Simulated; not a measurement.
# TlCl, space group Fm-3m: a charge-density difference against the sublattices

Program: an electronic-structure code, Python API.

`drho.py`
```python
'''Density of TlCl less that of its sublattices.'''

import warnings

import dft as az
import numpy as np

vectors0 = np.array([
    [0.0, 3.21955076, 3.21955076],
    [3.21955076, 0.0, 3.21955076],
    [3.21955076, 3.21955076, 0.0],
])
sites = [
    ('Tl', (0.0, 0.0, 0.0)),
    ('Cl', (0.5, 0.5, 0.5)),
]


def crystal_on(cell):
    crystal = az.Crystal(lattice=az.Lattice.of(cell))
    for symbol, position in sites:
        crystal = crystal.atom(symbol, position)
    return crystal

warnings.simplefilter('ignore', az.DeckWarning)

# one cutoff and one grid for all runs, so that the fields can be subtracted
def solve(crystal):
    return (
        crystal.calculation()
        .functional('pbesol')
        .occupations('fermi_dirac', width=0.1)
        .basis(460, grid_basis='typed')
        .kpoints(6, 6, 6)
        .density()
        .run(threads=1)
    )


whole = solve(crystal_on(vectors0))
difference = whole.density().channels[0].density_e_per_ang3.copy()
binding = whole.report['free_energy_ev']
for element in ['Tl', 'Cl']:
    part = az.Crystal(lattice=az.Lattice.of(vectors0))
    for symbol, position in sites:
        if symbol == element:
            part = part.atom(symbol, position)
    alone = solve(part)
    difference -= alone.density().channels[0].density_e_per_ang3
    binding -= alone.report['free_energy_ev']
    print(f'{element} sublattice: {alone.report["n_electrons"]:g} electrons, {alone.report["n_iterations"]} iterations')

voxel = abs(np.linalg.det(vectors0)) / difference.size
print(f'energy of the crystal less its unpolarised sublattices: {binding / len(sites):.4f} eV/atom')
print(f'net charge of the difference {difference.sum() * voxel:.5f} e, charge rearranged {0.5 * np.abs(difference).sum() * voxel:.3f} e')
print(f'extremes {difference.min():.4f} and {difference.max():.4f} e/A^3')
for (symbol, position) in sites:
    index = tuple(int(round(p * n)) % n for p, n in zip(position, difference.shape))
    print(f'  change of the pseudo-density at the grid point nearest {symbol}: {difference[index]:+.4f} e/A^3')
```

```console
$ python drho.py
Tl sublattice: 13 electrons, 6 iterations
Cl sublattice: 7 electrons, 6 iterations
energy of the crystal less its unpolarised sublattices: -2.2090 eV/atom
net charge of the difference -0.00000 e, charge rearranged 0.336 e
extremes -0.0441 and 0.0370 e/A^3
  change of the pseudo-density at the grid point nearest Tl: -0.0441 e/A^3
  change of the pseudo-density at the grid point nearest Cl: -0.0301 e/A^3
```

Caveats:
- Spin-orbit coupling, which matters for elements this heavy, is left out.
- The fields are valence quantities on the plane-wave grid; their values near the nuclei depend on the potentials.
- The structure comes from a database of computed cells and needn't be a stable or known phase.
- Charge moved counts every rearrangement, bonding and polarisation too, and is no transfer between atoms; the bare sublattices are artificial references. Values near the nuclei depend on the potentials.
- Hardware and time: 1.6 s on 1 thread of Intel(R) Xeon(R) 6975P-C (Granite Rapids), on a shared host, peak memory 0.38 GiB.
